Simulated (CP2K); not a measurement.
# AlNi3 (Pm-3m) in CP2K: settings compared

The runs below take AlNi3 through band structure, with PBEsol, LDA, r2SCAN.

Program: CP2K 2026.2. These are calculated values, not measurements. Logs are shortened: lines on timing, memory, paths and dates and some standing lists are left out, and cuts for length are marked.

## Step 1: Starting point

It takes space group Pm-3m (No. 221, cubic). Conventional cell: a = 3.523 Å, b = 3.523 Å, c = 3.523 Å, α = 90.00°, β = 90.00°, γ = 90.00°. Ni (site symmetry 4/mmm) is surrounded by 8 Ni at 2.49 Å and 4 Al at 2.49 Å. Al (site symmetry m-3m) is surrounded by 12 Ni at 2.49 Å.

The cell is a database's computed one.

## Step 2: Band structure, PBEsol, collinear spin, ferromagnetic start

alni3_bands.inp reads:

```
&GLOBAL
  PROJECT alni3_bands
  RUN_TYPE ENERGY_FORCE
  PRINT_LEVEL LOW
&END GLOBAL
&FORCE_EVAL
  METHOD QS
  STRESS_TENSOR ANALYTICAL
  &DFT
    BASIS_SET_FILE_NAME BASIS_MOLOPT_UCL
    BASIS_SET_FILE_NAME BASIS_MOLOPT_UZH
    POTENTIAL_FILE_NAME GTH_POTENTIALS
    UKS T
    MULTIPLICITY 4
    &MGRID
      CUTOFF 600
      REL_CUTOFF 60
      NGRIDS 5
    &END MGRID
    &QS
      METHOD GPW
      EPS_DEFAULT 1.0E-9
    &END QS
    &KPOINTS
      SCHEME MONKHORST-PACK 8 8 8
      GAMMA_CENTERED T
      SYMMETRY T
      SYMMETRY_BACKEND SPGLIB
    &END KPOINTS
    &SCF
      SCF_GUESS ATOMIC
      EPS_SCF 1.0E-6
      MAX_SCF 150
      ADDED_MOS 23 26
      CHOLESKY OFF
      EPS_EIGVAL 1.0E-7
      &DIAGONALIZATION ON
        ALGORITHM STANDARD
      &END DIAGONALIZATION
      &MIXING ON
        METHOD PULAY_MIXING
        ALPHA 0.4
        BETA 1.5
        NBUFFER 6
      &END MIXING
      &SMEAR ON
        METHOD FERMI_DIRAC
        ELECTRONIC_TEMPERATURE [K] 300.557
      &END SMEAR
    &END SCF
    &XC
      &XC_FUNCTIONAL
        &PBE
          PARAMETRIZATION PBESOL
        &END PBE
      &END XC_FUNCTIONAL
    &END XC
    &PRINT
      &KPOINTS ON
      &END KPOINTS
      &MULLIKEN ON
      &END MULLIKEN
      &MO ON
        ENERGIES T
        OCCUPATION_NUMBERS T
        &EACH
          QS_SCF 0
        &END EACH
        ADD_LAST NUMERIC
      &END MO
      &BAND_STRUCTURE
        FILE_NAME bands.bs
        ADDED_MOS 2
        &KPOINT_SET
          UNITS B_VECTOR
          NPOINTS 6
          SPECIAL_POINT GAMMA 0.00000000 0.00000000 0.00000000
          SPECIAL_POINT X 0.00000000 0.50000000 0.00000000
          SPECIAL_POINT M 0.50000000 0.50000000 0.00000000
          SPECIAL_POINT GAMMA 0.00000000 0.00000000 0.00000000
          SPECIAL_POINT R 0.50000000 0.50000000 0.50000000
          SPECIAL_POINT X 0.00000000 0.50000000 0.00000000
        &END KPOINT_SET
        &KPOINT_SET
          UNITS B_VECTOR
          NPOINTS 6
          SPECIAL_POINT M 0.50000000 0.50000000 0.00000000
          SPECIAL_POINT R 0.50000000 0.50000000 0.50000000
        &END KPOINT_SET
      &END BAND_STRUCTURE
    &END PRINT
  &END DFT
  &SUBSYS
    &CELL
      ABC 3.5230547267 3.5230547267 3.5230547267
      ALPHA_BETA_GAMMA 90.0000000000 90.0000000000 90.0000000000
      PERIODIC XYZ
    &END CELL
    &COORD
      Ni  1.7615273633 1.7615273633 0.0000000000
      Ni  1.7615273633 0.0000000000 1.7615273633
      Ni  0.0000000000 1.7615273633 1.7615273633
      Al  0.0000000000 0.0000000000 0.0000000000
    &END COORD
    &KIND Ni
      BASIS_SET TZVP-MOLOPT-SR-GTH-q18
      POTENTIAL GTH-PBE-q18
      MAGNETIZATION 1.0
    &END KIND
    &KIND Al
      BASIS_SET TZVP-MOLOPT-PBE-GTH-q3
      POTENTIAL GTH-PBE-q3
      POTENTIAL_FILE_NAME POTENTIAL_UZH
    &END KIND
    &PRINT
      &ATOMIC_COORDINATES ON
      &END ATOMIC_COORDINATES
      &CELL ON
      &END CELL
    &END PRINT
  &END SUBSYS
  &PRINT
    &FORCES ON
    &END FORCES
    &STRESS_TENSOR ON
    &END STRESS_TENSOR
  &END PRINT
&END FORCE_EVAL
```

Potentials or basis: GTH_POTENTIALS Ni GTH-PBE-q18; POTENTIAL_UZH Al GTH-PBE-q3; TZVP-MOLOPT-SR-GTH, TZVP-MOLOPT-PBE-GTH basis.

Command:

```sh
> OMP_NUM_THREADS=1 mpirun -n 3 cp2k.psmp -i alni3_bands.inp -o alni3_bands.out
```

alni3_bands.out:

```text

 CP2K| version string:                                       CP2K version 2026.2
 CP2K| Input file name                                           alni3_bands.inp

 GLOBAL| Force Environment number                                              1
 GLOBAL| Basis set file name                                    BASIS_MOLOPT_UCL
 GLOBAL| Potential file name                                      GTH_POTENTIALS
 GLOBAL| MM Potential file name                                     MM_POTENTIAL
 GLOBAL| Coordinate file name                                      __STD_INPUT__
 GLOBAL| Method name                                                        CP2K
 GLOBAL| Project name                                                alni3_bands
 GLOBAL| Run type                                                   ENERGY_FORCE
 GLOBAL| FFT library                                                       FFTW3
 GLOBAL| Diagonalization library                                       ScaLAPACK
 GLOBAL| Cholesky decomposition library                                ScaLAPACK
 GLOBAL| DGEMM library                                                      BLAS
 GLOBAL| Direct generalized diagonalization requested                          F
 GLOBAL| Matrix multiplication library                                 ScaLAPACK
 GLOBAL| Global print level                                                  LOW
 GLOBAL| Total number of message passing processes                             3
 GLOBAL| Number of threads for this process                                    1
 GLOBAL| CPU model name           Intel(R) Xeon(R) Platinum 8259CL CPU @ 2.50GHz

 CELL| Volume [angstrom^3]:                                            43.727854
 CELL| Vector a [angstrom]:       3.523     0.000     0.000   |a| =     3.523055
 CELL| Vector b [angstrom]:       0.000     3.523     0.000   |b| =     3.523055
 CELL| Vector c [angstrom]:       0.000     0.000     3.523   |c| =     3.523055
 CELL| Angle (b,c), alpha [degree]:                                    90.000000
 CELL| Angle (a,c), beta  [degree]:                                    90.000000
 CELL| Angle (a,b), gamma [degree]:                                    90.000000
 CELL| Numerically orthorhombic:                                             YES
 CELL| Periodicity                                                           XYZ

 CELL_REF| Volume [angstrom^3]:                                        43.727854
 CELL_REF| Vector a [angstrom     3.523     0.000     0.000   |a| =     3.523055
 CELL_REF| Vector b [angstrom     0.000     3.523     0.000   |b| =     3.523055
 CELL_REF| Vector c [angstrom     0.000     0.000     3.523   |c| =     3.523055
 CELL_REF| Angle (b,c), alpha [degree]:                                90.000000
 CELL_REF| Angle (a,c), beta  [degree]:                                90.000000
 CELL_REF| Angle (a,b), gamma [degree]:                                90.000000
 CELL_REF| Numerically orthorhombic:                                         YES
 CELL_REF| Periodicity                                                       XYZ

[... 8 lines left out ...]
 TOTAL NUMBERS AND MAXIMUM NUMBERS

  Total number of            - Atomic kinds:                                   2
                             - Atoms:                                          4
                             - Shell sets:                                     4
                             - Shells:                                        40
                             - Primitive Cartesian functions:                 22
                             - Cartesian basis functions:                    141
                             - Spherical basis functions:                    122

  Maximum angular momentum of- Orbital basis functions:                        3
                             - Local part of the GTH pseudopotential:          2
                             - Non-local part of the GTH pseudopotential:      3

 MODULE QUICKSTEP: ATOMIC COORDINATES IN ANGSTROM

   Atom Kind Element         X             Y             Z       Z(eff)     Mass
      1    1 Ni   28      1.761527      1.761527      0.000000  18.0000  58.6934
      2    1 Ni   28      1.761527      0.000000      1.761527  18.0000  58.6934
      3    1 Ni   28      0.000000      1.761527      1.761527  18.0000  58.6934
      4    2 Al   13      0.000000      0.000000      0.000000   3.0000  26.9815

 SCF PARAMETERS         Density guess:                                    ATOMIC
                        --------------------------------------------------------
                        max_scf:                                             150
                        max_scf_history:                                       0
                        max_diis:                                              4
[... 5 lines left out ...]
                        --------------------------------------------------------
                        level_shift [a.u.]:                             0.000000
                        added MOs                                        23   26
                        --------------------------------------------------------
                        Mixing method:                              PULAY_MIXING
[... 64 lines left out ...]
 Number of occupied orbitals:                                                 30
 Number of molecular orbitals:                                                53

 Spin 2

 Number of electrons:                                                         27
 Number of occupied orbitals:                                                 27
 Number of molecular orbitals:                                                53

 Number of orbital functions:                                                122
 Number of independent orbital functions:                                    122

 SCF WAVEFUNCTION OPTIMIZATION

  Step     Update method      Time    Convergence         Total energy    Change
  ------------------------------------------------------------------------------
     1 NoMix/Diag. 0.40E+00    7.7     0.82025592      -510.8787973658 -5.11E+02
     2 Pulay/Diag. 0.40E+00    6.9     0.04184141      -506.4289907998  4.45E+00
     3 Pulay/Diag. 0.40E+00    6.7     0.01847921      -510.7940851214 -4.37E+00
     4 Pulay/Diag. 0.40E+00    6.7     0.01152120      -509.2730149949  1.52E+00
     5 Pulay/Diag. 0.40E+00    7.0     0.01339904      -509.6368466152 -3.64E-01
     6 Pulay/Diag. 0.40E+00    6.8     0.00476110      -509.3748787524  2.62E-01
     7 Pulay/Diag. 0.40E+00    6.8     0.00102193      -509.4290757455 -5.42E-02
     8 Pulay/Diag. 0.40E+00    6.8     0.00096272      -509.4546467050 -2.56E-02
     9 Pulay/Diag. 0.40E+00    6.7     0.00019007      -509.4453916723  9.26E-03
    10 Pulay/Diag. 0.40E+00    6.5     0.00015608      -509.4368469218  8.54E-03
    11 Pulay/Diag. 0.40E+00    6.5     0.00004667      -509.4339276509  2.92E-03
    12 Pulay/Diag. 0.40E+00    6.7     0.00002648      -509.4352754728 -1.35E-03
    13 Pulay/Diag. 0.40E+00    6.7     0.00000237      -509.4343116692  9.64E-04
    14 Pulay/Diag. 0.40E+00    6.9     0.00000098      -509.4343804945 -6.88E-05

  *** SCF run converged in    14 steps ***

  Electronic density on regular grids:        -56.9999999524        0.0000000476
  Core density on regular grids:               56.9999999816       -0.0000000184
  Total charge density on r-space grids:        0.0000000292
  Total charge density g-space grids:           0.0000000292

  Overlap energy of the core charge distribution:               0.00000000000002
  Self energy of the core charge distribution:               -789.05931009716335
  Core Hamiltonian energy:                                    220.09383544758265
  Hartree energy:                                             110.56652387728180
  Exchange-correlation energy:                                -51.03517862425981
  Electronic entropic energy:                                  -0.00025109724593
  Fermi energy:                                                 0.44339371065954

  Total energy:                                              -509.43438049447627
  Total energy (extrapolated to T->0):                       -509.43425494585330

 MO| ALPHA EIGENVALUES AND OCCUPATION NUMBERS FOR K POINT 1
 MO|
 MO|  Index      Eigenvalue [a.u.]        Eigenvalue [eV]             Occupation
 MO|      1              -3.439389             -93.590539               1.000000
 MO|      2              -3.439224             -93.586053               1.000000
 MO|      3              -3.439224             -93.586051               1.000000
 MO|      4              -1.850197             -50.346427               1.000000
 MO|      5              -1.848965             -50.312888               1.000000
 MO|      6              -1.848965             -50.312888               1.000000
[... 812 lines left out ...]
 MO|     52               1.624010              44.191566               0.000000
 MO|     53               1.662661              45.243295               0.000000
 MO| Sum:                                                              28.154687
 MO| E(Fermi):            0.443394 a.u.         12.065356 eV

 [... the levels of further k-points ...]

  Integrated spin density:                                          0.8014042507
  Integrated absolute spin density:                                 0.9992349279

 !-----------------------------------------------------------------------------!
                     Mulliken Population Analysis

 #  Atom  Element  Kind  Atomic population (alpha,beta) Net charge  Spin moment
       1     Ni       1         9.276718     8.997143    -0.273861     0.279574
       2     Ni       1         9.276718     8.997143    -0.273861     0.279574
       3     Ni       1         9.276717     8.997143    -0.273860     0.279574
       4     Al       2         1.070550     1.107869     0.821582    -0.037319
 # Total charge and spin       28.900702    28.099298     0.000000     0.801404

 !-----------------------------------------------------------------------------!

 KPOINTS| Band Structure Calculation
 KPOINTS| Number of k-point sets                                               2
 KPOINTS| Number of added MOs/bands                                            2
 KPOINTS| Number of k-points in set    1                                      31
 KPOINTS| In units of b-vector [2pi/Bohr]
 KPOINTS| Special point     1       GAMMA     0.000000     0.000000     0.000000
 KPOINTS| Special point     2           X     0.000000     0.500000     0.000000
 KPOINTS| Special point     3           M     0.500000     0.500000     0.000000
 KPOINTS| Special point     4       GAMMA     0.000000     0.000000     0.000000
 KPOINTS| Special point     5           R     0.500000     0.500000     0.500000
 KPOINTS| Special point     6           X     0.000000     0.500000     0.000000
 KPOINTS| Number of k-points in set    2                                       7
 KPOINTS| In units of b-vector [2pi/Bohr]
 KPOINTS| Special point     1           M     0.500000     0.500000     0.000000
 KPOINTS| Special point     2           R     0.500000     0.500000     0.500000

 ENERGY| Total FORCE_EVAL ( QS ) energy [hartree]           -509.434390182418667

 FORCES| Atomic forces [hartree/bohr]
 FORCES|   Atom     x               y               z               |f|
 FORCES|      1 -1.27638378E-07 -1.27662183E-07  1.27097777E-07   2.20778245E-07
 FORCES|      2 -1.27618795E-07  1.27154314E-07 -1.27564973E-07   2.20743287E-07
 FORCES|      3  1.27134453E-07 -1.27647965E-07 -1.27575128E-07   2.20754582E-07
 FORCES|      4  6.61734164E-10  6.96756913E-10  5.77655634E-10   1.12118167E-09
 FORCES| Sum    -1.27460985E-07 -1.27459077E-07 -1.27464669E-07
 FORCES| Total atomic force                                       2.20769928E-07

 STRESS| Analytical stress tensor [bar]
 STRESS|                        x                   y                   z
 STRESS|      x        4.54051345382E+03  -3.83748824961E-02  -3.83729433350E-02
 STRESS|      y       -3.83748824961E-02   4.54053737017E+03  -3.83762507430E-02
 STRESS|      z       -3.83729433350E-02  -3.83762507430E-02   4.54051798680E+03
 STRESS| 1/3 Trace                                             4.54052293693E+03
 STRESS| Determinant                                           9.36090034045E+10

 STRESS| Eigenvectors and eigenvalues of the analytical stress tensor [bar]
 STRESS|                        1                   2                   3
 STRESS| Eigenvalues   4.54044530720E+03   4.54055404173E+03   4.54056946187E+03
 STRESS|      x           0.621730109158     -0.721011013229     -0.305932656263
 STRESS|      y           0.507748294414      0.073624348417      0.858353729438
 STRESS|      z           0.596358399694      0.689001142323     -0.411866586399
```

Run time: 1.9 min. Hardware: 3 MPI ranks of Intel Xeon Platinum 8259CL at 2.50GHz (Skylake/Cascade Lake), shared host.

Results:

| Item | Value |
| --- | --- |
| Free energy | -13862.4147 eV |
| Pressure | 0.5 GPa |
| Net moment | 0.80 μB per cell |
| Absolute moment | 1.00 μB per cell |
| Site moments | Ni +0.28; Al -0.04 μB |
| Mulliken charges | Ni -0.27; Al +0.82 e |

Caveat: Mulliken charges move with the basis; the potentials were made for another functional, which shifts forces and pressure; the basis of atomic orbitals isn't converged, which shifts pressures, moduli and gaps.

[end of part 1 of 2]
